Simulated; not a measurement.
# Ni3Sn2: one candidate structure, part 2 of 2

Aim: relax Ni3Sn2 from this start, structure listed in a database for this formula (Pnma, No. 62), and see where it ends.

DFT PBE, scalar-relativistic, plane waves, PAW. The steps go on from the part before.

## Step 4: Full relaxation

input.yaml reads:

```yaml
crystal:
  lattice:
    - [7.1784599056, 0.0, 0.0]
    - [0.0, 5.2298879457, 0.0]
    - [0.0, 0.0, 8.2076821191]
  atoms:
    - { symbol: Ni, position: [0.9076791383, 0.75, 0.3723129097] }
    - { symbol: Ni, position: [0.0923208617, 0.25, 0.6276870903] }
    - { symbol: Ni, position: [0.2351462422, 0.9957500214, 0.3763125186] }
    - { symbol: Ni, position: [0.7648537578, 0.4957500214, 0.6236874814] }
    - { symbol: Ni, position: [0.2648537578, 0.0042499786, 0.8763125186] }
    - { symbol: Ni, position: [0.2648537578, 0.4957500214, 0.8763125186] }
    - { symbol: Ni, position: [0.7648537578, 0.0042499786, 0.6236874814] }
    - { symbol: Ni, position: [0.2351462422, 0.5042499786, 0.3763125186] }
    - { symbol: Ni, position: [0.7351462422, 0.9957500214, 0.1236874814] }
    - { symbol: Ni, position: [0.4076791383, 0.75, 0.1276870903] }
    - { symbol: Ni, position: [0.7351462422, 0.5042499786, 0.1236874814] }
    - { symbol: Ni, position: [0.5923208617, 0.25, 0.8723129097] }
    - { symbol: Sn, position: [0.5602514565, 0.75, 0.4037154905] }
    - { symbol: Sn, position: [0.0960397617, 0.75, 0.6413869162] }
    - { symbol: Sn, position: [0.9039602383, 0.25, 0.3586130838] }
    - { symbol: Sn, position: [0.4039602383, 0.25, 0.1413869162] }
    - { symbol: Sn, position: [0.5960397617, 0.75, 0.8586130838] }
    - { symbol: Sn, position: [0.0602514565, 0.75, 0.0962845095] }
    - { symbol: Sn, position: [0.4397485435, 0.25, 0.5962845095] }
    - { symbol: Sn, position: [0.9397485435, 0.25, 0.9037154905] }
basis:
  ecutwfc: 420
kpoints:
  mp_grid: { grid: [6, 8, 6] }
hamiltonian:
  xc: pbe
scf:
  occupations: { method: gaussian, width: 0.1 }
output:
  forces: true
  stress: true
  eigenvalues: true
relax:
  adjacent_minimum: "off"
  f_tol: 0.01
  max_steps: 80
  cell: { stress_tol: 0.05 }
```

Run with:

```bash
> dft run input.yaml --threads 8 --pin off --max-ram 20480MiB --backend cpu --events-out ev --progress --plain --runs-dir out
```

Log:

```text
Warning: RAYON_NUM_THREADS=8 ignored (pool sized by the plan → 8); use --threads N
Engine: dft, aarch64-unknown-linux-gnu
Pseudopotentials: kind: paw
Pseudopotential: Ni, paw, valence charge 18, recommended cutoff 420 eV (normal), Ni.paw
Pseudopotential: Sn, paw, valence charge 14, recommended cutoff 420 eV (normal), Sn.paw
Functional definition: PBE
  parameter kappa = 0.804
  parameter beta = 0.06672455060314922
  exchange = pbe_x(kappa = kappa, mu = beta*pi^2/3)
  correlation = pbe_c(beta = beta)
Crystal: 20 atoms, lattice volume = 308.137 Å³
Basis set: ecut = 420 eV, 6009 PW (Γ), exchange–correlation on 96×72×120 points (8 copies of the dense FFT grid, shifted against one another)
Bands: 197, of which v1, the nominal top of the filled ones, is band 164 counted from 1 (163 counted from 0)
Symmetry: 8 space group operations
Space group: Pnma (ITA 62), of the structure as read, at distance tolerance 6.8e-5 Å
k-points: 80 of 288
Non-local potential: Ni, projectors of the file, l = 0: 3, l = 1: 2, l = 2: 3, l = 3: 1
Non-local potential: Sn, projectors of the file, l = 0: 2, l = 1: 2, l = 2: 2, l = 3: 2
PAW form: soft (Blöchl's): semilocal exchange-correlation on the pseudo side does not see the compensation charge
PAW one-centre angular grid: Ni, 590 points (default); XC on 64 Gauss nodes
PAW one-centre angular grid: Sn, 590 points (default); XC on 64 Gauss nodes
Initial density: superposition of atomic densities (neutral atoms: chi_scale 0, normalization atom), corrected by the library's trained network
Initial wavefunctions: pseudopotential atomic-orbital guess
Functional: x = pbe(κ = 0.804, μ = 0.2195149727645171), c = pbe(β = 0.06672455060314922)
SCF iter   1: F=—  HF=-118275.412988 eV  |F-HF|=—  |Δ(HF+E_count)|=         —  Δρ=4.06e-3  dr2=2.35e-2  ethr=1.77e-3  ⟨swp⟩=5.6  Hψ=56747  notcnv=0  defer=376
preconditioner: auto → Kerker (q_TF=auto, 2.757 Å⁻¹)  [metal: Δε(μ)=0.003 eV  Ē_g=13.497 eV  σ=0.100 eV  W_gap=0.02  n_scr=116 (ndim 8)  ℏωp=32.2 eV  f_vac=0.004  D(μ)=12.80/eV (n_scr^D=116)]
SCF iter   2: F=—  HF=-118275.408766 eV  |F-HF|=—  |Δ(HF+E_count)|=   4.22e-3  Δρ=1.90e-3  dr2=6.79e-3  ethr=7.15e-6  ⟨swp⟩=2.0  Hψ=30311  notcnv=0  defer=598
SCF iter   3: F=—  HF=-118275.408776 eV  |F-HF|=—  |Δ(HF+E_count)|=   9.98e-6  Δρ=5.89e-4  dr2=1.00e-3  ethr=2.07e-6  ⟨swp⟩=2.0  Hψ=19250  notcnv=0  defer=598
SCF iter   4: F=—  HF=-118275.408665 eV  |F-HF|=—  |Δ(HF+E_count)|=   1.11e-4  Δρ=1.65e-4  dr2=1.52e-4  ethr=3.05e-7  ⟨swp⟩=2.0  Hψ=19564  notcnv=0  defer=598
SCF iter   5: F=—  HF=-118275.408646 eV  |F-HF|=—  |Δ(HF+E_count)|=   1.91e-5  Δρ=5.56e-5  dr2=1.33e-5  ethr=4.65e-8  ⟨swp⟩=2.0  Hψ=19981  notcnv=0  defer=598
SCF iter   6: F=—  HF=-118275.408759 eV  |F-HF|=—  |Δ(HF+E_count)|=   1.13e-4  Δρ=2.74e-5  dr2=2.25e-6  ethr=4.04e-9  ⟨swp⟩=2.0  Hψ=20673  notcnv=0  defer=598
SCF iter   7: F=—  HF=-118275.408759 eV  |F-HF|=—  |Δ(HF+E_count)|=   1.73e-7  Δρ=7.51e-6  dr2=2.63e-7  ethr=6.85e-10  ⟨swp⟩=2.1  Hψ=18832  notcnv=0  defer=598
SCF iter   8: F=-118275.408759 eV  HF=-118275.408759 eV  |F-HF|=3.67e-8  |Δ(HF+E_count)|=   3.44e-8  Δρ=3.14e-6  dr2=3.08e-8  ethr=3.05e-11  ⟨swp⟩=9.6  Hψ=80017  notcnv=0
SCF 1 converged in 8 iterations: F = -118275.408759 eV  dr2 = 3.08e-8
relax step   1: F+E_penalty+E_count = -118275.40875902 eV  Δ(F+E_penalty+E_count) = +0.000e0 eV  max|allowed force component| = 4.992e-2 eV/Å  Δτ_max = 0.0000 Å  P = -0.256 GPa  Ω = 308.137 Å³  (8 SCF iters, dr2 threshold 1.00e-7 eV, accepted)
[... 13 lines left out ...]
relax step   2: F+E_penalty+E_count = -118275.41170981 eV  Δ(F+E_penalty+E_count) = -2.951e-3 eV  max|allowed force component| = 1.144e-2 eV/Å  Δτ_max = 0.0098 Å  P = +0.072 GPa  Ω = 307.233 Å³  energy of the carried Pulay correction = +5.021e-4 eV  (6 SCF iters, dr2 threshold 3.06e-7 eV, accepted)
[... 12 lines left out ...]
relax step   3: F+E_penalty+E_count = -118275.41183174 eV  Δ(F+E_penalty+E_count) = -1.219e-4 eV  max|allowed force component| = 8.515e-3 eV/Å  Δτ_max = 0.0019 Å  P = +0.015 GPa  Ω = 307.362 Å³  energy of the carried Pulay correction = +4.308e-4 eV  (6 SCF iters, dr2 threshold 3.82e-8 eV, accepted)
[... 17 lines left out ...]
relax step   4: F+E_penalty+E_count = -118275.41141086 eV  Δ(F+E_penalty+E_count) = +4.209e-4 eV  max|allowed force component| = 8.523e-3 eV/Å  Δτ_max = 0.0000 Å  P = +0.016 GPa  Ω = 307.362 Å³  stress off target by 2.01e-2 GPa  SCF on the basis re-selected at this cell (its energy is not comparable with the rows above)  (9 SCF iters)
basis re-selected at this cell: Δ(F+E_penalty+E_count) = +4.209e-4 eV, ΔP = +0.001 GPa vs the last step (what re-selecting the basis moved, of the pressure what is left beyond the Pulay correction that the steps carried, after the strain that the cell walked since its last selection, with what the two solves' SCF thresholds leave and, on support functions, any second-order correction that the steps lacked; it is no measure of the basis error at this ecutwfc). This SCF's stress stands 2.01e-2 GPa from its target on what of the cell is left free (relax.cell.stress_tol is 5.00e-2 GPa) and its largest allowed force component is 8.52e-3 eV/Å (relax.f_tol is 1.00e-2 eV/Å): within both
SCF converged after 9 iterations
Free energy (F): -118275.411411 eV
Harris-Foulkes:  -118275.411411 eV  (|F-HF|=4.37e-11)
Internal energy: -118275.346695 eV  (E = F + TS)
E sigma→0 (E₀):  -118275.379053 eV
Entropy (-TS):   -0.064716 eV (-3.236 meV/atom)
Fermi energy:    15.657180 eV
--- Per-component energies (eV) ---
  E_band       = -4034.156041
  E_kinetic    = 4923.913727
  E_local      = -55142.425753  (includes V_loc(G=0)·N_el)
  E_nonlocal   = 7432.235561
  E_hartree    = 25064.473852
  E_xc         = -4074.941309
  E_vxc        = -2079.805772  (∫ρ·V_xc dr)
  E_paw        = -52733.093013  (= ΣΔE_a)
  E_vpaw       = -9297.027694  (= ΣTr[D̂ρ^β])
  E_aug_tail   = 0.006152  (compensation charges beyond the density's cutoff)
  E_ewald      = -43745.515912
  E_smearing   = -0.064716  (= −TS)
  E_closure    = 0.000000  (closes the sum)
  Σ components = -118275.411411   (vs F -118275.411411, Δ=0.00e0)
--- Forces (eV/Å), atoms counted from 1 ---
  atom   1  Ni     0.00852340     0.00000000    -0.00229426
  atom   2  Ni    -0.00852340    -0.00000000     0.00229426
  atom   3  Ni    -0.00194994    -0.00073501    -0.00336875
  atom   4  Ni     0.00194994    -0.00073501     0.00336875
  atom   5  Ni     0.00194994     0.00073501    -0.00336875
  atom   6  Ni     0.00194994    -0.00073501    -0.00336875
  atom   7  Ni     0.00194994     0.00073501     0.00336875
  atom   8  Ni    -0.00194994     0.00073501    -0.00336875
  atom   9  Ni    -0.00194994    -0.00073501     0.00336875
  atom  10  Ni     0.00852340     0.00000000     0.00229426
  atom  11  Ni    -0.00194994     0.00073501     0.00336875
  atom  12  Ni    -0.00852340    -0.00000000    -0.00229426
  atom  13  Sn    -0.00200385    -0.00000000    -0.00196461
  atom  14  Sn    -0.00032503    -0.00000000     0.00251196
  atom  15  Sn     0.00032503     0.00000000    -0.00251196
  atom  16  Sn     0.00032503     0.00000000     0.00251196
  atom  17  Sn    -0.00032503    -0.00000000    -0.00251196
  atom  18  Sn    -0.00200385    -0.00000000     0.00196461
  atom  19  Sn     0.00200385     0.00000000     0.00196461
  atom  20  Sn     0.00200385     0.00000000    -0.00196461
  max |Σ_I F_I| component: 1.50e-17 eV/Å
--- Stress (GPa, compression-positive) ---
        0.008140      -0.000000       0.000000
       -0.000000       0.020062      -0.000000
        0.000000      -0.000000       0.019295
  P = ⅓ Tr σ = 0.0158 GPa (0.158 kbar)
--- Band table (eV; the first three rows and the last of 80) ---
  k-point 0: bands = ["-87.3844", "-87.3842", "-87.3842", "-87.3842", "-87.2813", "-87.2813", "-87.2813", "-87.2812", "-87.2754", "-87.2754", "-87.2754", "-87.2754", "-47.8476", "-47.8470", "-47.8457", "-47.8446", "-47.8129", "-47.8103", "-47.8097", "-47.8091", "-47.7791", "-47.7751", "-47.7712", "-47.7705", "-47.7648", "-47.7634", "-47.7560", "-47.7531", "-47.7039", "-47.7037", "-47.7037", "-47.7035", "-47.6966", "-47.6931", "-47.6918", "-47.6890", "-47.6880", "-47.6880", "-47.6878", "-47.6853", "-47.6576", "-47.6555", "-47.6554", "-47.6551", "-47.6465", "-47.6463", "-47.6462", "-47.6449", "-5.8210", "-5.8145", "-5.7611", "-5.7579", "-5.7573", "-5.7532", "-5.7471", "-5.7420", "-5.7218", "-5.7004", "-5.7001", "-5.6870", "-5.6835", "-5.6805", "-5.6798", "-5.6672", "-5.6615", "-5.6562", "-5.6560", "-5.6501", "-5.6415", "-5.6400", "-5.6280", "-5.6280", "-5.6263", "-5.6170", "-5.6154", "-5.6143", "-5.6117", "-5.6104", "-5.6076", "-5.6070", "-5.6068", "-5.6047", "-5.6027", "-5.6001", "-5.5990", "-5.5924", "-5.5660", "-5.5637", "4.3167", "6.3048", "6.6647", "6.7519", "7.5079", "8.1332", "8.5766", "9.0194", "10.2401", "10.3018", "10.3696", "10.5527", "11.6827", "11.7433", "11.9518", "12.0606", "12.1102", "12.1591", "12.2928", "12.3005", "12.4268", "12.6407", "12.6864", "12.8199", "12.8702", "12.9028", "13.0200", "13.1012", "13.1197", "13.1948", "13.2043", "13.2430", "13.2743", "13.2823", "13.3031", "13.3537", "13.4452", "13.4628", "13.4747", "13.5464", "13.5710", "13.7212", "13.7233", "13.8347", "13.8407", "13.8783", "13.8909", "13.9125", "13.9745", "14.0616", "14.0961", "14.2138", "14.2356", "14.3034", "14.3124", "14.4541", "14.4925", "14.5119", "14.5185", "14.5497", "14.5614", "14.5775", "14.6030", "14.6216", "14.6481", "14.6861", "14.6941", "14.7153", "14.7818", "14.8185", "14.8664", "14.9188", "14.9530", "15.1611", "15.1930", "15.5768", "15.7223", "15.8216", "16.4129", "16.7047", "16.8615", "17.3565", "17.5014", "17.5440", "17.7502", "17.9537", "18.4241", "18.5311", "18.5323", "18.6737", "18.7529", "18.8322", "19.5568", "19.7956", "20.3922", "20.5120", "21.0539", "21.4211", "21.4857", "21.6369", "21.7042", "21.7620", "21.8689", "22.0076", "22.0539", "22.2025", "23.6146", "23.7258", "24.1074"]
[... 3 lines left out ...]
--- Relaxed structure (3 steps of the walk, 3 accepted, 1 SCFs on fresh bases) ---
  F+E_penalty+E_count = -118275.41141086 eV   max|allowed force component| = 8.523e-3 eV/Å   (the final SCF, on the basis selected at the relaxed cell)
  cell:  # Å, volume = 307.3616 Å³
    - [7.164730575834378, -2.1492140289788343e-33, -1.2281223022736197e-33]
    - [-1.565816162616882e-33, 5.225638919378725, -1.7578441176192088e-19]
    - [-1.4042061379454887e-33, -2.7587255945341665e-19, 8.209380778271317]
  atoms:
    - { symbol: Ni, position: [0.9077120654155437, 0.75, 0.372322160419254] }
    - { symbol: Ni, position: [0.09228793458445635, 0.25, 0.6276778395807463] }
    - { symbol: Ni, position: [0.2347057438632895, 0.9959129823614004, 0.3756611277019966] }
    - { symbol: Ni, position: [0.7652942561367106, 0.49591298236140047, 0.6243388722980037] }
    - { symbol: Ni, position: [0.26529425613671054, 0.004087017638599593, 0.8756611277019967] }
    - { symbol: Ni, position: [0.26529425613671054, 0.49591298236140047, 0.8756611277019967] }
    - { symbol: Ni, position: [0.7652942561367106, 0.004087017638599593, 0.6243388722980037] }
    - { symbol: Ni, position: [0.2347057438632895, 0.5040870176385995, 0.3756611277019966] }
    - { symbol: Ni, position: [0.7347057438632895, 0.9959129823614004, 0.12433887229800353] }
    - { symbol: Ni, position: [0.40771206541554367, 0.75, 0.12767783958074624] }
    - { symbol: Ni, position: [0.7347057438632895, 0.5040870176385995, 0.12433887229800353] }
    - { symbol: Ni, position: [0.5922879345844563, 0.25, 0.872322160419254] }
    - { symbol: Sn, position: [0.5597492810667903, 0.75, 0.4047619448589711] }
    - { symbol: Sn, position: [0.09725486744391103, 0.75, 0.6411233605350036] }
    - { symbol: Sn, position: [0.9027451325560892, 0.25, 0.3588766394649965] }
    - { symbol: Sn, position: [0.402745132556089, 0.25, 0.14112336053500363] }
    - { symbol: Sn, position: [0.5972548674439109, 0.75, 0.8588766394649967] }
    - { symbol: Sn, position: [0.05974928106679028, 0.75, 0.09523805514102898] }
    - { symbol: Sn, position: [0.4402507189332097, 0.25, 0.5952380551410291] }
    - { symbol: Sn, position: [0.9402507189332098, 0.25, 0.9047619448589712] }
```

Run time: 4.2 min. Hardware: 8 threads of Arm Neoverse V1, shared host; peak memory 4.8 GiB.

Relaxation path:

```
step  energy from step 1 (eV/cell)  largest force component (eV/Å)  pressure (GPa)  volume (Å³)
   1                        0.0000                          0.0499           -0.26       308.14
   2                       -0.0030                          0.0114            0.07       307.23
   3                       -0.0031                          0.0085            0.01       307.36
   4                       -0.0027                          0.0085            0.02       307.36
```

Step 1 is the start. Step 4 repeats the geometry before it on a plane-wave basis chosen anew for that cell, so its energy need not be comparable with the rows above.

|  | before | after | change |
| --- | --- | --- | --- |
| a (Å) | 7.178 | 7.165 | -0.2 % |
| b (Å) | 5.230 | 5.226 | -0.1 % |
| c (Å) | 8.208 | 8.209 | 0.0 % |
| volume (Å³/atom) | 15.41 | 15.37 | -0.3 % |
| shortest distance (Å) | 2.507 | 2.507 | 0.0 % |
| space group (0.01 Å) | Pnma | Pnma | same |

The run keeps the 8 symmetry operations of the start, so it could not have lowered the symmetry.

## Step 5: Results

This closing draws on all 2 parts. Changes of volume or cell count from the first structure of part 1.

Formation energies count from the elements, computed with the same settings in runs not shown here.

```
                          quantity                                                                      value
                              cell  a = 7.165 Å, b = 5.226 Å, c = 8.209 Å, α = 90.00°, β = 90.00°, γ = 90.00°
                       space group                                                              Pnma (No. 62)
                            volume                                                              15.37 Å³/atom
                   gap on the mesh                                                               none (metal)
formation energy from the elements                                                             -0.251 eV/atom
```

**Reading.** The space group stayed Pnma, and from the first guess the volume went from 14.87 to 15.37 Å³/atom. With -0.25 eV/atom it lies under the elements, which doesn't yet make it stable against other compounds of them. A spin-polarised run here lost its starting moments, which speaks against magnetism, though one start doesn't rule it out.
